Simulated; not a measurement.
All cells below were computed with PBEsol (plane-wave PAW, no spin polarisation, atoms fixed as given).

Question: Rank them by band gap on the k mesh, smallest first (a metal counts as zero).
A.
ThBr4 (420 eV, 5×5×5 mesh on the cell that ran, as a rule the primitive one, fermi-dirac 0.1 eV)
```
Th Br
1.0
    -4.43079    4.43079    3.95056
     4.43079   -4.43079    3.95056
     4.43079    4.43079   -3.95056
Th Br
2 8
Direct
  0.12500 0.87500 0.25000
  0.87500 0.12500 0.75000
  0.35700 0.79600 0.56100
  0.79600 0.73500 0.43900
  0.73500 0.79600 0.93900
  0.79600 0.35700 0.06100
  0.64300 0.20400 0.43900
  0.20400 0.64300 0.93900
  0.26500 0.20400 0.06100
  0.20400 0.26500 0.56100
```
B.
Li3P (420 eV, 7×7×4 mesh on the cell that ran, as a rule the primitive one, fermi-dirac 0.1291 eV)
```cif
data_structure
_symmetry_space_group_name_H-M 'P6_3/mmc'
_symmetry_Int_Tables_number 194
_cell_length_a 4.3147
_cell_length_b 4.3147
_cell_length_c 7.6814
_cell_angle_alpha 90.000
_cell_angle_beta 90.000
_cell_angle_gamma 120.000
_cell_volume 123.84
loop_
_atom_site_label
_atom_site_type_symbol
_atom_site_symmetry_multiplicity
_atom_site_Wyckoff_symbol
_atom_site_fract_x
_atom_site_fract_y
_atom_site_fract_z
_atom_site_occupancy
P1 P 2 d 0.33333 0.66667 0.75000 1
Li1 Li 2 b 0.00000 0.00000 0.75000 1
Li2 Li 4 f 0.33333 0.66667 0.09700 1
```
C.
CaO (420 eV, 9×9×9 mesh on the cell that ran, as a rule the primitive one, fermi-dirac 0.0625 eV)
Space group Fm-3m (No. 225). a = 5.028 Å, b = 5.028 Å, c = 5.028 Å, α = 90.00°, β = 90.00°, γ = 90.00°
```json
{"atom": "Ca", "site": "4a", "symmetry": "m-3m", "x": "0.0000", "y": "0.0000", "z": "0.0000"}
{"atom": "O", "site": "4b", "symmetry": "m-3m", "x": "0.5000", "y": "0.0000", "z": "0.0000"}
```

Answer: B (1.14 eV), A (2.95 eV), C (3.58 eV).

Origins: Li3P, a known structure type with other elements, at an estimated volume; ThBr4, a database entry at a rescaled volume; CaO, a database entry at a rescaled volume. Caveats for one or more cells: the mesh misses a band edge that the path finds; no spin-orbit coupling, which can shift this gap by tenths of an eV; atoms or cell far from equilibrium.

Timing: 3 timed runs behind this (inputs of 2 to 10 atoms) needed 7.5 s to 1.9 min of wall time each, on one thread (processor not recorded). The program was a development build.
